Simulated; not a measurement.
# Fm-3m: 4 crystals compared

All 4 crystals share space group Fm-3m (No. 225) and the same kinds of sites, 2 atoms in the primitive cell. They are database entries and needn't be the stable phases. The set is a selection: crystals with an unstable lattice, a very soft shear in a metal or doubtful stress slopes were left out. Cells are relaxed by PAW under the functional.

Quantity: elastic moduli (Hill averages, relaxed ions; θ_D from sound speeds over directions). Level: r²SCAN, all-electron LAPW, scalar-relativistic.

| crystal | cell (conventional) | k mesh | smearing (eV) |
| --- | --- | --- | --- |
| LuP | a = 5.520 Å | 16×16×16 | 0.05 |
| MgS | a = 5.203 Å | 8×8×8 | none |
| CaS | a = 5.696 Å | 8×8×8 | none |
| ZrS | a = 5.226 Å | 14×14×14 | 0.08 |

Question: Rank them by B, lowest first.
A. ZrS
B. MgS
C. LuP
D. CaS

Answer: D (61.4 GPa), B (79.7 GPa), C (93.5 GPa), A (140 GPa).

All values:

```tsv
crystal	B (GPa)	G (GPa)	C11 (GPa)	C44 (GPa)	ν	θ_D (K)
LuP	93.5	73.0	225	59.5	0.190	354
MgS	79.7	57.5	151	60.3	0.209	588
CaS	61.4	43.4	137	36.4	0.214	471
ZrS	140	52.7	323	24.1	0.332	355
```

Limits of these numbers: responses of metals move with mesh and smearing (LuP, ZrS); the softest shear constant rests on one k mesh, and a soft shear can herald a distortion on cooling (ZrS).

Run times: 4 timed runs behind this (r2SCAN elastic-constant; inputs of 2 atoms) needed 42 s to 9.5 min of wall time each, on one thread of various Arm Neoverse and Intel Xeon processors. Launch command: `dft run input.yaml --threads 1 --pin off --max-ram 2560MiB --backend cpu --events-out ev --progress --plain --runs-dir out`. The hosts were shared with other jobs. The program was a development build.
